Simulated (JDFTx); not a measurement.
The system is CaSi2.

```xyz
3
Lattice="1.9191 1.1080 5.2785 -1.9191 1.1080 5.2785 0.0000 -2.2160 5.2785" Properties=species:S:1:pos:R:3 pbc="T T T"
Ca    0.0000    0.0000    0.0000
Si    0.0000    0.0000    3.1171
Si    0.0000    0.0000   12.7185
```

The cell is a database's computed one.

```yaml
Program: JDFTx 1.7.0 (patched build)
Task: relaxation of cell and atoms
Functional: PBE
Dispersion: D3
Potentials_or_basis: PseudoDojo-SR-PBE-0.5-standard
Cutoff: 925 eV
Density_cutoff: 7401 eV
k_mesh: 8 × 8 × 8
Occupations: fermi-dirac, width 0.05 eV
Spin: no spin polarisation
```

At the start: pressure -1.2 GPa; volume 22.45 Å³/atom.

How do energy, volume and symmetry change on relaxing?

Over 7 steps the energy falls by 2.4 meV/atom and the volume is 21.98 Å³/atom (-2.1 %); space group R-3m (No. 166, to 0.05 Å).

The path:
```tsv
step	energy change (eV)	largest force (eV/Å)	pressure (GPa)	volume (Å³)
1	0.0000	0.0935	-1.19	67.35
2	-0.0018	0.0646	-1.05	67.16
3	-0.0060	0.0270	-0.44	66.44
4	-0.0070	0.0132	-0.11	66.06
5	-0.0071	0.0000	-0.07	66.01
6	-0.0071	0.0037	-0.01	65.94
7	-0.0071	0.0007	-0.01	65.94
```

Final structure:
```yaml
crystal:
  lattice:
    - [1.90998, 1.10273, 5.21782]
    - [-1.90998, 1.10273, 5.21782]
    - [0.00000, -2.20545, 5.21782]
  atoms:
    - { symbol: Ca, position: [0.00000, 0.00000, 0.00000] }
    - { symbol: Si, position: [0.19764, 0.19764, 0.19764] }
    - { symbol: Si, position: [0.80236, 0.80236, 0.80236] }
```

Caveat: pairwise dispersion overbinds metals, which lowers pressure and volume.

The PBE+D3 cell relaxation behind this (3 atoms in its input) took 21 min on one thread of AMD EPYC 9R14 (Zen 4). Command: `jdftx -c 1 -i CaSi2.in -o CaSi2.out`. The host was shared with other jobs.
